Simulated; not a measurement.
Input file:

```yaml
crystal:
  lattice:
    - [-2.3823467386, 2.3823467386, 7.3774172434]
    - [2.3823467386, -2.3823467386, 7.3774172434]
    - [2.3823467386, 2.3823467386, -7.3774172434]
  atoms:
    - { symbol: Ba, position: [0.0, 0.0, 0.0] }
    - { symbol: Ba, position: [0.75, 0.25, 0.5] }
    - { symbol: Ge, position: [0.4161830706, 0.4161830706, 0.0] }
    - { symbol: Ge, position: [0.1661830706, 0.6661830706, 0.5] }
    - { symbol: Ge, position: [0.3338169294, 0.8338169294, 0.5] }
    - { symbol: Ge, position: [0.5838169294, 0.5838169294, 0.0] }
basis:
  ecutwfc: 420
kpoints:
  mp_grid: { grid: [10, 10, 10] }
hamiltonian:
  xc: pbesol
scf:
  occupations: { method: gaussian, width: 0.1 }
output:
  forces: true
  stress: true
  eigenvalues: true
relax:
  adjacent_minimum: "off"
  f_tol: 0.01
  max_steps: 30
  cell: { stress_tol: 0.1, fix: [volume] }
```

Run as
```bash
dft run input.yaml --threads 1 --pin off --max-ram 2560MiB --backend cpu --events-out ev --progress --plain --runs-dir out
```

Theory: DFT PBEsol, scalar-relativistic, plane waves, PAW.

Part of what the program printed, abridged:

```
Pseudopotentials: kind: paw
Pseudopotential: Ba, paw, valence charge 10, recommended cutoff 420 eV (normal)
Pseudopotential: Ge, paw, valence charge 14, recommended cutoff 420 eV (normal)
Functional definition: PBEsol
Crystal: 6 atoms, lattice volume = 167.484 Å³
Basis set: ecut = 420 eV, 3273 PW (Γ), FFT grids on a1+a3, a2+a3, a3, exchange–correlation on 64×64×120 points (8 copies of the dense FFT grid, shifted against one another)
Bands: 46, of which v1, the nominal top of the filled ones, is band 38 counted from 1 (37 counted from 0)
Symmetry: 16 space group operations
Space group: I41/amd (ITA 141), of the structure as read, at distance tolerance 5.5e-5 Å
k-points: 102 of 1000
Initial density: superposition of atomic densities (neutral atoms: chi_scale 0, normalization atom), corrected by the library's trained network
Initial wavefunctions: pseudopotential atomic-orbital guess
Functional: x = pbesol(κ = 0.804, μ = 0.12345679), c = pbesol(β = 0.046)
SCF iter   1: F=—  HF=-28742.594771 eV  |F-HF|=—  |Δ(HF+E_count)|=         —  Δρ=2.28e-3  dr2=1.89e-2  ethr=1.77e-3  ⟨swp⟩=8.6  Hψ=20523  notcnv=0
SCF iter   2: F=—  HF=-28742.587802 eV  |F-HF|=—  |Δ(HF+E_count)|=   6.97e-3  Δρ=1.50e-3  dr2=9.55e-3  ethr=2.49e-5  ⟨swp⟩=2.5  Hψ=8123  notcnv=0
SCF iter   3: F=—  HF=-28742.585403 eV  |F-HF|=—  |Δ(HF+E_count)|=   2.40e-3  Δρ=3.87e-4  dr2=6.35e-4  ethr=1.26e-5  ⟨swp⟩=2.0  Hψ=5431  notcnv=0
SCF iter   4: F=—  HF=-28742.585307 eV  |F-HF|=—  |Δ(HF+E_count)|=   9.58e-5  Δρ=1.62e-4  dr2=6.84e-5  ethr=8.36e-7  ⟨swp⟩=2.0  Hψ=8086  notcnv=0
SCF iter   5: F=—  HF=-28742.585290 eV  |F-HF|=—  |Δ(HF+E_count)|=   1.72e-5  Δρ=1.27e-4  dr2=2.39e-5  ethr=9.01e-8  ⟨swp⟩=2.0  Hψ=8111  notcnv=0
SCF iter   6: F=—  HF=-28742.585269 eV  |F-HF|=—  |Δ(HF+E_count)|=   2.05e-5  Δρ=3.52e-5  dr2=2.54e-6  ethr=3.15e-8  ⟨swp⟩=2.0  Hψ=8082  notcnv=0
SCF iter   7: F=-28742.585268 eV  HF=-28742.585268 eV  |F-HF|=2.11e-8  |Δ(HF+E_count)|=   1.18e-6  Δρ=4.95e-6  dr2=7.99e-8  ethr=1.32e-10  ⟨swp⟩=8.7  Hψ=25833  notcnv=0
SCF 1 converged in 7 iterations: F = -28742.585268 eV  dr2 = 7.99e-8
relax step   1: F+E_penalty+E_count = -28742.58526801 eV  Δ(F+E_penalty+E_count) = +0.000e0 eV  max|allowed force component| = 5.047e-2 eV/Å  Δτ_max = 0.0000 Å  P = -1.287 GPa  Ω = 167.484 Å³  fix = [volume]  reactions: volume -1.287 GPa (7 SCF iters, dr2 threshold 1.00e-7 eV, accepted)
Initial density: handed on by an earlier stage of this run
Initial wavefunctions: those handed on with the density
SCF iter   1: F=—  HF=-28742.585886 eV  |F-HF|=—  |Δ(HF+E_count)|=         —  Δρ=1.53e-4  dr2=4.28e-5  ethr=4.25e-8  ⟨swp⟩=3.3  Hψ=23007  notcnv=0
SCF iter   2: F=—  HF=-28742.585863 eV  |F-HF|=—  |Δ(HF+E_count)|=   2.31e-5  Δρ=9.36e-5  dr2=1.80e-5  ethr=4.25e-8  ⟨swp⟩=1.0  Hψ=4697  notcnv=0
SCF iter   3: F=—  HF=-28742.585858 eV  |F-HF|=—  |Δ(HF+E_count)|=   4.88e-6  Δρ=1.76e-5  dr2=5.83e-7  ethr=2.37e-8  ⟨swp⟩=2.0  Hψ=5705  notcnv=0
SCF iter   4: F=-28742.585858 eV  HF=-28742.585858 eV  |F-HF|=4.79e-8  |Δ(HF+E_count)|=   1.82e-7  Δρ=8.14e-6  dr2=1.30e-7  ethr=2.09e-10  ⟨swp⟩=6.0  Hψ=20279  notcnv=0
SCF 2 converged in 4 iterations: F = -28742.585858 eV  dr2 = 1.30e-7
relax step   2: F+E_penalty+E_count = -28742.58585768 eV  Δ(F+E_penalty+E_count) = -5.897e-4 eV  max|allowed force component| = 1.903e-2 eV/Å  Δτ_max = 0.0014 Å  P = -1.259 GPa  Ω = 167.484 Å³  energy of the carried Pulay correction = -6.783e-18 eV  fix = [volume]  reactions: volume -1.259 GPa (4 SCF iters, dr2 threshold 1.59e-7 eV, accepted)
SCF iter   1: F=—  HF=-28742.585949 eV  |F-HF|=—  |Δ(HF+E_count)|=         —  Δρ=8.15e-5  dr2=1.02e-5  ethr=1.16e-8  ⟨swp⟩=2.6  Hψ=21107  notcnv=0
SCF iter   2: F=—  HF=-28742.585930 eV  |F-HF|=—  |Δ(HF+E_count)|=   1.88e-5  Δρ=4.78e-5  dr2=4.24e-6  ethr=1.16e-8  ⟨swp⟩=1.0  Hψ=4692  notcnv=0
SCF iter   3: F=—  HF=-28742.585929 eV  |F-HF|=—  |Δ(HF+E_count)|=   1.19e-6  Δρ=6.18e-6  dr2=1.24e-7  ethr=5.57e-9  ⟨swp⟩=2.0  Hψ=5703  notcnv=0
SCF iter   4: F=-28742.585929 eV  HF=-28742.585929 eV  |F-HF|=1.91e-9  |Δ(HF+E_count)|=   2.64e-8  Δρ=1.72e-6  dr2=6.33e-9  ethr=2.98e-11  ⟨swp⟩=6.1  Hψ=19604  notcnv=0
SCF 3 converged in 4 iterations: F = -28742.585929 eV  dr2 = 6.33e-9
relax step   3: F+E_penalty+E_count = -28742.58592886 eV  Δ(F+E_penalty+E_count) = -7.118e-5 eV  max|allowed force component| = 9.642e-4 eV/Å  Δτ_max = 0.0012 Å  P = -1.244 GPa  Ω = 167.484 Å³  fix = [volume]  reactions: volume -1.244 GPa (4 SCF iters, dr2 threshold 2.26e-8 eV, accepted)
Initial wavefunctions: pseudopotential atomic-orbital guess (no wavefunctions were taken with the density)
SCF iter   1: F=—  HF=-28742.585521 eV  |F-HF|=—  |Δ(HF+E_count)|=         —  Δρ=3.33e-4  dr2=3.92e-6  ethr=5.08e-7  ⟨swp⟩=3.0  Hψ=30646  notcnv=0
SCF iter   2: F=—  HF=-28742.585822 eV  |F-HF|=—  |Δ(HF+E_count)|=   3.01e-4  Δρ=1.69e-4  dr2=9.82e-7  ethr=5.16e-9  ⟨swp⟩=2.1  Hψ=7233  notcnv=0
SCF iter   3: F=—  HF=-28742.585926 eV  |F-HF|=—  |Δ(HF+E_count)|=   1.04e-4  Δρ=3.83e-6  dr2=7.23e-9  ethr=1.29e-9  ⟨swp⟩=2.3  Hψ=6034  notcnv=0
SCF iter   4: F=—  HF=-28742.585926 eV  |F-HF|=—  |Δ(HF+E_count)|=   1.51e-8  Δρ=8.50e-7  dr2=4.57e-10  ethr=9.52e-12  ⟨swp⟩=2.0  Hψ=8446  notcnv=0
SCF iter   5: F=-28742.585926 eV  HF=-28742.585926 eV  |F-HF|=2.91e-11  |Δ(HF+E_count)|=   2.10e-9  Δρ=2.37e-7  dr2=1.71e-10  ethr=1.00e-12  ⟨swp⟩=5.5  Hψ=19430  notcnv=0
SCF 4 converged in 5 iterations: F = -28742.585926 eV  dr2 = 1.71e-10
SCF converged after 5 iterations
Free energy (F): -28742.585926 eV
Harris-Foulkes:  -28742.585926 eV  (|F-HF|=2.91e-11)
Internal energy: -28742.573109 eV  (E = F + TS)
E sigma→0 (E₀):  -28742.579518 eV
Entropy (-TS):   -0.012817 eV (-2.136 meV/atom)
Fermi energy:    8.878181 eV
--- Per-component energies (eV) ---
  E_band       = -637.993982
  E_kinetic    = 782.342249
  E_local      = -11009.035079  (includes V_loc(G=0)·N_el)
  E_nonlocal   = 1790.894698
  E_hartree    = 4822.594196
  E_xc         = -634.417053
  E_vxc        = -531.072739  (∫ρ·V_xc dr)
  E_paw        = -18191.416585  (= ΣΔE_a)
  E_vpaw       = -1316.313523  (= ΣTr[D̂ρ^β])
  E_aug_tail   = 0.001221  (compensation charges beyond the density's cutoff)
  E_ewald      = -6307.511367
  E_core_change = 3.974611  (= ΣΔE_core)
  E_smearing   = -0.012817  (= −TS)
--- Forces (eV/Å), atoms counted from 1 ---
  atom   1  Ba     0.00000000     0.00000000     0.00000000
  atom   2  Ba     0.00000000     0.00000000     0.00000000
  atom   3  Ge     0.00000000     0.00000000    -0.00097844
  atom   4  Ge     0.00000000     0.00000000    -0.00097844
  atom   5  Ge     0.00000000     0.00000000     0.00097844
  atom   6  Ge     0.00000000     0.00000000     0.00097844
--- Stress (GPa, compression-positive) ---
       -1.244153       0.000000       0.000000
        0.000000      -1.244153       0.000000
        0.000000       0.000000      -1.243187
  P = ⅓ Tr σ = -1.2438 GPa (-12.438 kbar)
--- Band table (eV; the first three rows and the last of 102) ---
  k-point 0: bands = ["-18.5549", "-18.5146", "-15.4417", "-15.4259", "-15.3847", "-15.3847", "-15.3538", "-15.3179", "-15.3179", "-15.3176", "-15.3082", "-15.3061", "-15.2728", "-15.2512", "-15.2404", "-15.2326", "-15.2326", "-15.2234", "-15.2234", "-15.2193", "-15.1757", "-15.1647", "-4.2360", "-3.7809", "-3.7809", "-3.7629", "-3.7629", "-3.6122", "-1.8018", "0.6449", "0.8469", "5.3755", "6.3817", "6.3817", "7.3391", "7.6088", "7.6088", "8.0879", "9.7497", "9.8582", "10.8888", "11.2484", "11.2484", "11.7830", "11.9975", "11.9975"]
  k-point 1: bands = ["-18.5523", "-18.5142", "-15.4441", "-15.4284", "-15.3871", "-15.3817", "-15.3607", "-15.3246", "-15.3164", "-15.3115", "-15.3050", "-15.2999", "-15.2711", "-15.2535", "-15.2430", "-15.2340", "-15.2310", "-15.2218", "-15.2216", "-15.2177", "-15.1759", "-15.1649", "-4.2035", "-3.8480", "-3.8111", "-3.8059", "-3.7843", "-3.6087", "-1.6160", "0.6564", "0.8531", "4.8219", "5.8800", "7.0700", "7.0740", "7.4699", "7.6885", "8.7181", "9.8026", "9.8664", "10.3492", "10.8839", "10.9855", "11.8530", "12.0467", "12.2429"]
  k-point 2: bands = ["-18.5454", "-18.5136", "-15.4494", "-15.4348", "-15.3927", "-15.3744", "-15.3736", "-15.3326", "-15.3127", "-15.3020", "-15.3000", "-15.2886", "-15.2672", "-15.2584", "-15.2489", "-15.2372", "-15.2265", "-15.2182", "-15.2181", "-15.2145", "-15.1762", "-15.1657", "-4.1196", "-3.9916", "-3.8814", "-3.8571", "-3.8364", "-3.6106", "-1.2206", "0.7234", "0.7350", "4.0560", "5.4276", "6.4858", "7.2829", "7.8323", "8.0523", "8.8792", "9.8108", "10.1651", "10.3094", "10.3869", "10.6477", "12.4209", "12.7530", "12.9369"]
  k-point 101: bands = ["-18.5348", "-18.5348", "-15.4338", "-15.4338", "-15.3853", "-15.3853", "-15.3389", "-15.3389", "-15.3156", "-15.3156", "-15.3123", "-15.3123", "-15.2453", "-15.2453", "-15.2413", "-15.2413", "-15.2376", "-15.2376", "-15.2164", "-15.2164", "-15.1708", "-15.1708", "-3.9756", "-3.9756", "-3.8437", "-3.8437", "-3.6984", "-3.6984", "-0.9981", "-0.9981", "3.2169", "3.2169", "6.4258", "6.4258", "7.5669", "7.5669", "7.6338", "7.6338", "10.0413", "10.0413", "10.7804", "10.7804", "11.8617", "11.8617", "12.2371", "12.2371"]
--- Relaxed structure (3 steps of the walk, 3 accepted, 1 SCFs on fresh bases) ---
  F+E_penalty+E_count = -28742.58592600 eV   max|allowed force component| = 9.784e-4 eV/Å   (the final SCF, on the basis selected at the relaxed cell)
  cell:  # Å, volume = 167.4844 Å³
    - [-2.38502724, 2.38502724, 7.36084378]
    - [2.38502724, -2.38502724, 7.36084378]
    - [2.38502724, 2.38502724, -7.36084378]
  atoms:
    - { symbol: Ba, position: [0.0, 0.0, 0.0] }
    - { symbol: Ba, position: [0.75, 0.25000000, 0.49999999] }
    - { symbol: Ge, position: [0.41636026, 0.41636026, 0.0] }
    - { symbol: Ge, position: [0.16636026, 0.66636026, 0.49999999] }
    - { symbol: Ge, position: [0.33363973, 0.83363973, 0.49999999] }
    - { symbol: Ge, position: [0.58363973, 0.58363973, 0.0] }
```

The relaxation met its thresholds.

Time: 3.3 min on 1 thread of Arm Neoverse V1, on a shared host, peak memory 0.79 GiB.